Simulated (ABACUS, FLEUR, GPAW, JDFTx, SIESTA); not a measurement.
# 10 crystals, 5 set-ups of PBEsol: the equilibrium volume

The same calculation (PBEsol, Γ-centred k mesh with a spacing near 0.25 Å⁻¹, Fermi-Dirac smearing of 0.05 eV, no spin-orbit coupling) was run on each cell with:

- A: FLEUR, all-electron
- B: ABACUS, PseudoDojo NC SR 0.4.1 PBEsol standard, cutoffs 490 to 1401 eV
- C: GPAW, PAW data sets generated for this functional, cutoffs 600 to 800 eV
- D: SIESTA, PseudoDojo 0.4 standard (PBEsol files), converted to PSML, in atomic orbitals (DZP)
- E: JDFTx, PseudoDojo-SR-PBEsol-0.4.1-standard with smoothed tails, cutoffs 490 to 1388 eV

Volumes are energy minima over scaled cells at fixed shape and fractions. Among the elements in a form other than the usual one at room conditions: Si. Not every cell is the stable form of its formula. Spin polarisation and spin-orbit coupling are off unless named.

| crystal | A (Å³/atom) | B (Å³/atom) | C (Å³/atom) | D (Å³/atom) | E (Å³/atom) |
| --- | --- | --- | --- | --- | --- |
| BN (F-43m) | 5.861 | 5.869 | 5.862 | 5.923 | 5.869 |
| MgO (Fm-3m) | 9.360 | 9.353 | 9.407 | 9.549 | 9.354 |
| AlN (F-43m) | 10.479 | 10.481 | 10.564 | 10.572 | 10.481 |
| CdF2 (Fm-3m) | 12.999 | 12.998 | 12.972 | 13.038 | 12.993 |
| Si (P6/mmm, 1 atom) | 14.738 | 14.728 | 14.797 | 14.833 | 14.729 |
| P (Cmce, 4 atoms) | 20.301 | 20.284 | 20.380 | 20.695 | 20.284 |
| CdS (F-43m) | 24.713 | 24.726 | 24.633 | 24.825 | 24.715 |
| Cl (Cmce, 4 atoms) | 28.163 | 28.084 | 28.292 | 28.240 | 28.088 |
| TlI (Pm-3m) | 35.430 | 35.416 | 35.332 | 35.655 | 35.411 |
| CsPbCl3 (Pm-3m) | 35.435 | 35.454 | 35.329 | 35.890 | 35.456 |

Against the all-electron result, the mean absolute deviation is B 0.08, C 0.37, D 0.95, E 0.08 %. The largest single deviation is +2.02 %, for MgO in D. The figures use the values as printed. The all-electron reference has errors of its own basis, so a deviation may be partly its. The functional is the same throughout, so these differences measure potentials, basis sets and numerical settings.

Wall times, where recorded: PBEsol equation of state in GPAW (10 runs), 53 s to 6.7 min each on 1 to 4 threads or MPI ranks. They ran on various AMD EPYC, Arm Neoverse and Intel Xeon processors. The times give a sense of scale. The hosts were shared with other jobs, which can slow a run.
